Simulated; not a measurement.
**What a change of settings does: MoP**

First run: DFT, PBE, all-electron LAPW, scalar-relativistic.

Command: `dft run input.yaml --threads 1 --pin off --max-ram 2048MiB --backend cpu --events-out ev --progress --plain --runs-dir out` It took 110 s on 1 thread of Arm Neoverse V1, on a shared host, peak memory 0.73 GiB.

```yaml
crystal:
  lattice:
    - [3.2347550738, 0.0, 0.0]
    - [-1.6173775369, 2.8013800689, 0.0]
    - [0.0, 0.0, 3.18227878]
  atoms:
    - { symbol: Mo, position: [0.0333333333, 0.0166666667, 0.025] }
    - { symbol: P, position: [0.3, 0.65, 0.475] }
kpoints:
  mp_grid: { grid: [11, 11, 9] }
scf:
  occupations: { method: fermi_dirac, width: 0.05 }
hamiltonian:
  xc: pbe
  pseudopotentials: { kind: all_electron, lapw: { basis_error: 0.001 } }
output:
  forces: true
  stress: true
  eigenvalues: true
  populations: true
```

The cell is Materials Project entry mp-219, used as a structure alone.

This run: one bond, the shortest of the undistorted cell, set to 2.699 Å.

It converges in 7 SCF iterations at a pressure of 7.95 GPa, largest force 3.270 eV/Å.

The input is then changed:

```diff
   populations: true
+basis:
+  xc_grid: 3
```

Question: Predict the outcome of the changed run.

Answer: It converges in 7 SCF iterations at a pressure of 7.95 GPa, largest force 3.270 eV/Å, free energy 0.0 meV/atom against the first run's. Results part of its log:
```
SCF 1 converged in 7 iterations: F = -119487.787401 eV  dr2 = 8.81e-8
SCF converged after 7 iterations
Free energy (F): -119487.787401 eV
Harris-Foulkes:  -119487.787401 eV  (|F-HF|=4.50e-8)
Internal energy: -119487.780801 eV  (E = F + TS)
E sigma→0 (E₀):  -119487.784101 eV
Entropy (-TS):   -0.006600 eV (-3.300 meV/atom)
Fermi energy:    19.176241 eV
--- Per-component energies (eV) ---
  E_band       = -5963.947321
  E_kinetic    = 123524.333142
  E_xc         = -4005.934276
  E_electrostatic = -239006.179667  (all electrons and nuclei)
  E_smearing   = -0.006600  (= −TS)
  E_closure    = 0.000000  (closes the sum)
  E_atoms      = -119470.547489  (free atoms, spherical and without spin; not in F)
  Σ components = -119487.787401   (vs F -119487.787401, Δ=0.00e0)
  Basis errors (estimates in eV, not in F): energy 4.1e-4 per atom: plane waves 3.6e-4 (2.0e-4 summed), levels above the bands 2.4e-54, relativity 2.8e-8, radial functions 4.3e-5, core shells 2.8e-10; eigenvalues (radial functions only) 8.6e-7; not estimated: angular momenta, meshes, grids; target (lapw.basis_error) 1.0e-3; muffin-tin radii P 1.034 Å, Mo 1.252 Å
--- Forces (eV/Å), atoms counted from 1 ---
  atom   1  Mo    -2.04687698    -1.18176498    -2.25965139
  atom   2  P      2.04682590     1.18173548     2.25965526
  max |Σ_I F_I| component: 5.11e-5 eV/Å
--- Stress (GPa, compression-positive) ---
        2.442810      -7.779882       5.161801
       -7.779882      11.426244       2.980167
        5.161801       2.980167       9.979214
  P = ⅓ Tr σ = 7.9494 GPa (79.494 kbar)
--- Band table (eV; the first three rows and the last of 300) ---
  k-point 0: bands = ["-454.0561", "-356.7863", "-356.7600", "-356.7338", "-198.6714", "-198.6454", "-198.6279", "-198.6196", "-198.6172", "-149.8372", "-100.3341", "-100.3128", "-100.3056", "-42.0485", "-16.2063", "-16.0900", "-15.9380", "5.2264", "14.7013", "15.5646", "15.8797", "18.6230", "18.9083", "19.8918", "22.5559", "23.3776", "25.2480"]
  k-point 1: bands = ["-454.0561", "-356.7863", "-356.7600", "-356.7338", "-198.6714", "-198.6454", "-198.6279", "-198.6196", "-198.6172", "-149.8372", "-100.3341", "-100.3128", "-100.3056", "-42.0461", "-16.2423", "-16.0867", "-15.9353", "5.4258", "14.4883", "15.6725", "15.9148", "18.4203", "18.5157", "19.4777", "23.1924", "23.3315", "25.4084"]
  k-point 2: bands = ["-454.0561", "-356.7863", "-356.7600", "-356.7338", "-198.6714", "-198.6454", "-198.6279", "-198.6196", "-198.6172", "-149.8372", "-100.3341", "-100.3128", "-100.3056", "-42.0398", "-16.3326", "-16.0782", "-15.9283", "5.9883", "13.6903", "15.9295", "15.9856", "17.7159", "18.4969", "18.9035", "22.8722", "23.9681", "25.5557"]
  k-point 299: bands = ["-454.0561", "-356.7863", "-356.7600", "-356.7338", "-198.6714", "-198.6454", "-198.6279", "-198.6196", "-198.6172", "-149.8372", "-100.3342", "-100.3128", "-100.3056", "-41.9975", "-16.4295", "-16.2100", "-16.1512", "8.3943", "12.5153", "13.2541", "14.7605", "18.1392", "20.7060", "20.9211", "22.4196", "24.2671", "25.1739"]
--- Löwdin populations: 2 sites ---
  site symbol       q [e]
     0     Mo     41.9997
     1      P     14.8484
  spilling = 0.002666 (of n_electrons = 57.000000)
```
